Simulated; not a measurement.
This input for La₂NiO₄ was spoiled on purpose:

```yaml
crystal:
  lattice:
    - [-1.9710229016, 1.9710229016, 6.2637147642]
    - [1.9710229016, -1.9710229016, 6.2637147642]
    - [1.9710229016, 1.9710229016, -6.2637147642]
  atoms:
    - { symbol: La, position: [0.3634126607, 0.3634126607, 0.0] }
    - { symbol: La, position: [0.6365873393, 0.6365873393, 0.0] }
    - { symbol: Ni, position: [0.0, 0.0, 0.0], spin: 2.0 }
    - { symbol: O, position: [0.5, 0.0, 0.5] }
    - { symbol: O, position: [0.0, 0.5, 0.5] }
    - { symbol: O, position: [0.1797129797, 0.1797129797, 0.0] }
    - { symbol: O, position: [0.8202870203, 0.8202870203, 0.0] }
basis:
  ecutwfc: 420
  ecutrho_ratio: 4
kpoints:
  mp_grid: { grid: [10, 10, 10] }
hamiltonian:
  xc: pbe
  hubbard: { sites: [{ species: Ni, l: d, u_eff: 6.2 }] }
scf:
  occupations: { method: gaussian, width: 0.05 }
  max_iter: 100
output:
  forces: true
  stress: true
magnetization:
  spin_polarized: "yes please"
```

Launched as:
```sh
dft run input.yaml --threads 4 --pin off --max-ram 8192MiB --backend cpu --events-out ev --progress --plain --runs-dir out
```

Problem. What is wrong with it?

Solution. A value of the wrong type. Against the sound input: magnetization.spin_polarized: true → "yes please" (the cap on iterations is only a precaution).

What the program printed:

```
Error: YAML parse error: error: line 29 column 19: invalid boolean (strict mode expects true/false)
  --> <input>:29:19
   |
```

The input was refused before any iteration. Cost: 0.05 s on 4 threads of AMD EPYC (Zen 3), on a shared host, peak memory 0.028 GiB. The run before the change (PBE+U (U_eff = 6.2 eV on Ni 3d), 420 eV, 10×10×10 mesh) gave:

| run | P (GPa) | gap on the mesh (eV) | cell moment (μB) | largest force component (eV/Å) |
| --- | --- | --- | --- | --- |
| sound | 0.0 | 0.54 | 2.00 | 0.006 |

The chain of runs began from a cell as deposited in COD, expanded in volume.

Of that run: Open d and f shells can converge to several self-consistent states; this is the one that the run reached. Only parallel moments were tried, so the real magnetic order may be another.
